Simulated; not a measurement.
TePt:

```
Pt Te
1.0
     1.98157    1.14406    6.66103
    -1.98157    1.14406    6.66103
     0.00000   -2.28812    6.66103
Pt Te
2 2
Direct
  0.12967 0.12967 0.12967
  0.87033 0.87033 0.87033
  0.40200 0.40200 0.40200
  0.59800 0.59800 0.59800
```

| Property | Result |
| --- | --- |
| Program | unnamed code |
| Task | relaxation of cell and atoms |
| Functional | PBE |
| Dispersion | D4 |
| Potentials or basis | built-in PAW |
| Cutoff | 420 eV (not typed: the program's choice for these potentials) |
| k mesh | 8 × 8 × 8 |
| Occupations | fermi-dirac, width 0.05 eV |
| Spin | no spin polarisation |

At the start: volume 22.65 Å³/atom.

Task: Where does the relaxation end?

Result: It ends after 7 steps and the volume is 22.34 Å³/atom (-1.4 %); space group R-3m (No. 166, to 0.05 Å).

Step by step:
```tsv
step	energy change (eV)	largest force (eV/Å)	volume (Å³)
1	0.0000	0.3884	90.60
2	-0.0194	0.0847	89.89
3	-0.0209	0.0786	89.45
4	-0.0216	0.0157	89.61
5	-0.0219	0.0287	89.38
6	-0.0220	0.0019	89.35
7	-0.0216	0.0018	89.35
```

Final structure:
```yaml
crystal:
  lattice:
    - [1.98589, 1.14655, 6.54000]
    - [-1.98589, 1.14655, 6.54000]
    - [0.00000, -2.29311, 6.54000]
  atoms:
    - { symbol: Pt, position: [0.12916, 0.12916, 0.12916] }
    - { symbol: Pt, position: [0.87084, 0.87084, 0.87084] }
    - { symbol: Te, position: [0.39919, 0.39919, 0.39919] }
    - { symbol: Te, position: [0.60081, 0.60081, 0.60081] }
```

Caveat: the plane-wave basis is chosen anew once the cell has moved, so the energies of steps on either side of that aren't comparable; pairwise dispersion overbinds metals, which lowers pressure and volume.

Run time: a run of the PBE+D4 cell relaxation behind this (4 atoms in its input) needed 15 s of wall time on 2 threads of AMD EPYC 9R45 (Zen 5), with a peak memory of 0.58 GiB. Launch command: `dft run input.yaml --threads 2 --pin off --max-ram 5632MiB --backend cpu --events-out ev --progress --plain --runs-dir out`. The host was shared, and the program was a development build.
